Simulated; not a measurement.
## CuPt under changes of volume

One of the cells (13.644 Å³/atom); the others are scaled copies at fixed shape and fractional positions:

```
Pt Cu
1.0
     1.36230    0.78652    4.24445
    -1.36230    0.78652    4.24445
     0.00000   -1.57305    4.24445
Pt Cu
1 1
Direct
  0.50000 0.50000 0.50000
  0.00000 0.00000 0.00000
```

The cell comes from a database or a generator and needn't be the stable form of this composition.

* Program: an electronic-structure code
* Functional: LDA
* Potentials or basis: built-in PAW
* Cutoff: 420 eV (not typed: the program's choice for these potentials)
* k mesh: 11 × 11 × 11
* Occupations: fermi-dirac, width 0.05 eV
* Spin: no spin polarisation

```tsv
volume (Å³/atom)	energy over the lowest point (meV/atom)	pressure (GPa)
12.825	3.62	4.9
13.098	0.00	-0.5
13.371	5.12	-5.4
13.644	17.92	-9.6
13.916	?	?
14.189	62.88	-16.5
14.462	93.49	-19.4
```

Task: What does the run at 13.916 Å³/atom give?

Result: Energy over the lowest point 37.45 meV/atom; pressure -13.3 GPa.

Worked out: A Birch-Murnaghan fit of order 3 (a polynomial in V^(-2/3)) to the other rows has its minimum at 13.07 Å³/atom with B0 = V·E''(V) = 249 GPa and B' = 5.2 at fixed shape and positions, which overstates the stiffness. It gives 37.41 meV/atom at 13.916 Å³/atom, against the run's 37.45, and -dE/dV = -13.3 GPa, against -13.3.

Energies are extrapolated to zero smearing.

Caveats: the PAW data sets come from PBE, with cores solved anew for the run's functional, which leaves a small shift of forces and pressure.

Run times: 7 timed runs behind this (LDA single point; inputs of 2 atoms) took 4.5 to 8.3 s of wall time each (median 6.3 s), on one thread of Intel Xeon at 2.3 GHz. Launch command: `dft run input.yaml --threads 1 --pin off --max-ram 3584MiB --backend cpu --events-out ev --progress --plain --runs-dir out`. The hosts were shared with other jobs. The program was a development build.
